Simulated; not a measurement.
**Na2CO3 (C2/m): the band gap by level of theory**

All numbers come from a PAW code. Spin-unpolarised throughout; all numbers are computed.

Structure: a 12-atom cell of Na2CO3 (C2/m) from a materials database, at its r2SCAN minimum. It is monoclinic, C2/m (No. 12); a = 8.811 Å, b = 5.276 Å, c = 5.951 Å, β = 103.1° in the conventional setting, 11.23 Å³ an atom. Na is surrounded by 9 O at 2.53–2.83 Å; Na is surrounded by 6 O at 2.32–2.33 Å; Na is surrounded by 6 O at 2.28–2.39 Å; C is surrounded by 3 O at 1.29 Å; O is surrounded by 1 C at 1.29 Å and 5 Na at 2.32–2.70 Å; O is surrounded by 1 C at 1.29 Å and 5 Na at 2.28–2.83 Å.

```yaml
crystal:
  lattice:
    - [4.40540, -2.63785, 0.00333]
    - [4.40540, 2.63785, 0.00333]
    - [-1.35175, 0.00000, 5.79537]
  atoms:
    - { symbol: Na, position: [0.66883, 0.66883, 0.74008] }
    - { symbol: Na, position: [0.33117, 0.33117, 0.25992] }
    - { symbol: Na, position: [0.00000, 0.00000, 0.00000] }
    - { symbol: Na, position: [0.00000, 0.00000, 0.50000] }
    - { symbol: C, position: [0.33620, 0.33620, 0.75056] }
    - { symbol: C, position: [0.66380, 0.66380, 0.24944] }
    - { symbol: O, position: [0.21260, 0.21260, 0.83133] }
    - { symbol: O, position: [0.39085, 0.81239, 0.29127] }
    - { symbol: O, position: [0.18761, 0.60915, 0.70873] }
    - { symbol: O, position: [0.81239, 0.39085, 0.29127] }
    - { symbol: O, position: [0.60915, 0.18761, 0.70873] }
    - { symbol: O, position: [0.78740, 0.78740, 0.16867] }
```

Band edges at fixed r2SCAN geometry:
```
 level  k mesh  gap (eV)      kind  edges  least direct gap (eV)
   PBE   6×6×4      4.18  indirect  A → Γ                   4.23
r2SCAN   6×6×4      4.84  indirect  A → Γ                   4.89
 HSE06   4×4×4      6.01  indirect  A → Γ                   6.06
  PBE0   4×4×4      6.77  indirect  A → Γ                   6.82
```
PBE: smearing of 0.02 eV; the others have fixed occupations.
Wave cutoffs: 420 eV, 500 eV (r2SCAN).

The HSE06 gap is indirect, 6.01 eV (A to Γ), below the direct gap of 6.06 eV at Γ.

r2SCAN covers 36 % of the step from PBE to HSE06. All these functionals give a gap of the same kind, indirect.

The meshes of the hybrids are coarse, so their gaps aren't converged to the digits shown.

Wall time of the runs with 12 atoms in the input: PBE band structure, 16 s; r2SCAN single point, 18 s; r2SCAN relaxation, 76 s; PBE relaxation, 1.9 min; HSE06 single point, 3.2 min; PBE0 single point, 3.7 min. They ran on one NVIDIA H100 GPU, with 2 threads of AMD EPYC 7R13 (Zen 3). The times give a sense of scale, and aren't a controlled comparison. The hosts were shared, so the times are rough. The program was a development build.
